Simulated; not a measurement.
NbIr under compression and expansion

```
CELL_PARAMETERS angstrom
2.84800 0.00000 0.00000
0.00000 2.84800 0.00000
0.00000 0.00000 3.86300
ATOMIC_POSITIONS crystal
Nb 0.50000 0.50000 0.50000
Ir 0.00000 0.00000 0.00000
```

The cell comes from COD entry 2310164, which wasn't checked; take it as a given geometry.

No spin–orbit coupling, which matters for the heavy atoms here.

Methods: DFT, PBE, all-electron LAPW, scalar-relativistic; DFT, PBE, PAW with the program's default frozen-core files, scalar-relativistic.

For LAPW: a Γ-centred 14×14×11 k mesh, Fermi–Dirac smearing of 0.08 eV, basis error target 0.25 meV/atom, no spin polarisation. PAW takes a cutoff of 420 eV at this cell. The runs share mesh, smearing and spin set-up. Plane-wave (PAW) pressures include the program's estimate of the Pulay term.

The cell above is scaled evenly, with fractional coordinates and shape held.

```tsv
V/V(cell)	V (Å³/atom)	P, LAPW (GPa)	P, PAW (GPa)	free energy over the lowest listed, PAW (meV/atom)
0.9405	14.734	?	?	?
0.9700	15.197	16.14	16.15	41.1
1.0000	15.667	6.77	6.78	7.8
1.0300	16.137	-1.22	-1.21	0.0
1.0600	16.607	-8.02	-8.02	13.8
```

**Question.** Fill in the row V/V(cell) = 0.9405.

**Answer.** P, LAPW (GPa) = 26.94, P, PAW (GPa) = 26.95, free energy over the lowest listed, PAW (meV/atom) = 102.9.

**Question.** What do Birch–Murnaghan fits to the pressures give?

**Answer.** LAPW: V0 = 16.06 Å³/atom, B0 = 258 GPa, B0′ = 4.4; PAW: V0 = 16.06 Å³/atom, B0 = 258 GPa, B0′ = 4.4.

PAW's V0 lies 0.00 % from the all-electron value and its B0 0.0 %. With shape and internal coordinates held, B0 is an upper bound to the relaxed modulus.

Cost: 10 timed runs behind this (inputs of 2 atoms) took 6 s to 2.4 min of wall time each (median 47 s), on one thread of Intel Xeon Platinum 8488C (Sapphire Rapids). Launch command: `dft run input.yaml --threads 1 --pin off --max-ram 2048MiB --backend cpu --events-out ev --progress --plain --runs-dir out`. The hosts were shared, so the times are rough. The program was a development build.
